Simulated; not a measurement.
# What is wrong with this input? (Al2O3)

The input below was meant for crystalline Al2O3, with PBE, plane waves and PAW. Its settings were carried over from an input for a code that works in rydberg.

```yaml
crystal:
  lattice:
    - [4.83555843, -2.75216853, 0.0]
    - [4.83555843, 2.75216853, 0.0]
    - [0.0, 0.0, 4.92453293]
  atoms:
    - { symbol: Al, position: [0.99232898, 0.67136322, 0.93177223] }
    - { symbol: Al, position: [0.32863678, 0.00767102, 0.93177223] }
    - { symbol: Al, position: [0.67136322, 0.99232898, 0.43177223] }
    - { symbol: Al, position: [0.00767102, 0.32863678, 0.43177223] }
    - { symbol: O, position: [0.78089821, 0.21910179, 0.4891512] }
    - { symbol: O, position: [0.89893713, 0.65883601, 0.58752217] }
    - { symbol: O, position: [0.34116399, 0.10106287, 0.58752217] }
    - { symbol: O, position: [0.65883601, 0.89893713, 0.08752217] }
    - { symbol: O, position: [0.10106287, 0.34116399, 0.08752217] }
    - { symbol: O, position: [0.21910179, 0.78089821, 0.9891512] }
basis:
  ecutwfc: 25
kpoints:
  mp_grid: { grid: [6, 6, 6] }
hamiltonian:
  xc: pbe
scf:
  occupations: { method: gaussian, width: 0.02 }
  max_iter: 62
output:
  forces: true
  stress: true
  eigenvalues: true
```

Command:

```bash
dft run input.yaml --threads 2 --pin off --max-ram 5120MiB --backend cpu --events-out ev --progress --plain --runs-dir out
```

The program printed (HF is the Harris–Foulkes energy, dr2 the density residual in eV):

```text
Warning: basis.ecutwfc = 25 eV is below the records' recommended 420 eV, and the density's cutoff is lower with it unless basis.ecutrho_ratio is high enough to keep the records' density cutoff: compare with a run at a higher cutoff
Pseudopotential: Al, paw, valence charge 3, recommended cutoff 420 eV (normal)
Pseudopotential: O, paw, valence charge 6, recommended cutoff 420 eV (normal)
Crystal: 10 atoms, lattice volume = 131.074 Å³
Basis set: ecut = 25 eV, 29 PW (Γ), exchange–correlation on 20×20×18 points (8 copies of the dense FFT grid, shifted against one another)
Bands: 29, of which v1, the nominal top of the filled ones, is band 24 counted from 1 (23 counted from 0)
Symmetry: 4 space group operations
Space group: Cmc21 (ITA 36), of the structure as read, at distance tolerance 5.1e-5 Å
k-points: 52 of 216 (time reversal used)
Initial density: superposition of atomic densities, corrected by the library's trained network
SCF iter   1: HF=-5032.246027 eV  Δρ=7.58e-1  dr2=8.56e2
SCF iter   2: HF=-4415.150436 eV  Δρ=6.67e-2  dr2=1.58e1
SCF iter   3: HF=-4407.709831 eV  Δρ=1.48e-2  dr2=6.85e-1
SCF iter   4: HF=-4407.496436 eV  Δρ=3.06e-3  dr2=3.99e-2
SCF iter   5: HF=-4407.479385 eV  Δρ=1.87e-4  dr2=7.18e-5
SCF iter   6: HF=-4407.499677 eV  Δρ=4.11e-5  dr2=5.16e-6
SCF iter   7: F=-4407.499676 eV  HF=-4407.499676 eV  Δρ=4.84e-6  dr2=8.30e-8
the search or the solves at the SCF's close seem to have found levels that the self-consistency loop had missed (the run counts 1). By its estimate they hold under 1e-12 electrons; where the run keeps them, the occupations were computed again with them
SCF 1 converged in 7 iterations: F = -4407.499676 eV  dr2 = 8.30e-8
SCF converged after 7 iterations
Free energy (F): -4407.499676 eV
E sigma→0 (E₀):  -4407.499570 eV
Entropy (-TS):   -0.000212 eV (-0.021 meV/atom)
Fermi energy:    18.242909 eV
--- Forces (eV/Å), atoms counted from 1 ---
  atom   1  Al     2.00994911    -2.28774956    -3.35761968
  atom   2  Al    -2.00994911    -2.28774956    -3.35761968
  atom   3  Al     2.00994911     2.28774956    -3.35761968
  atom   4  Al    -2.00994911     2.28774956    -3.35761968
  atom   5  O      0.00000000    17.94063524    16.05003846
  atom   6  O      3.65517062    -3.60056780    -4.65376397
  atom   7  O     -3.65517062    -3.60056780    -4.65376397
  atom   8  O      3.65517062     3.60056780    -4.65376397
  atom   9  O     -3.65517062     3.60056780    -4.65376397
  atom  10  O      0.00000000   -17.94063524    16.05003846
--- Stress (GPa, compression-positive) ---
     -132.860815       0.000000       0.000000
        0.000000    -196.037826       0.000000
        0.000000       0.000000    -178.129262
  P = ⅓ Tr σ = -169.0093 GPa (-1690.093 kbar)
```

**Question.** The run converged, but its numbers aren't those of the intended crystal and state. Why?

**Answer.** The fault is a cutoff meant in rydberg typed as eV. A bare number is read in eV; 1 Ry is 13.606 eV. The cure is a cutoff in eV, here the recommended one.

The change to the input (which also takes the iteration limit of the reference run):

```diff
 basis:
-  ecutwfc: 25
+  ecutwfc: 420
 scf:
-  max_iter: 62
```

Result of the mended run: a pressure of 4.62 GPa, a largest force of 0.172 eV/Å. The faulty run's energy lay 116 eV per atom higher.

The mended run took 26 s on 2 threads of Intel(R) Xeon(R) Processor @ 2.50GHz (Skylake/Cascade Lake) (shared host), peak memory 0.49 GiB.

This form isn't the usual stable structure of the compound.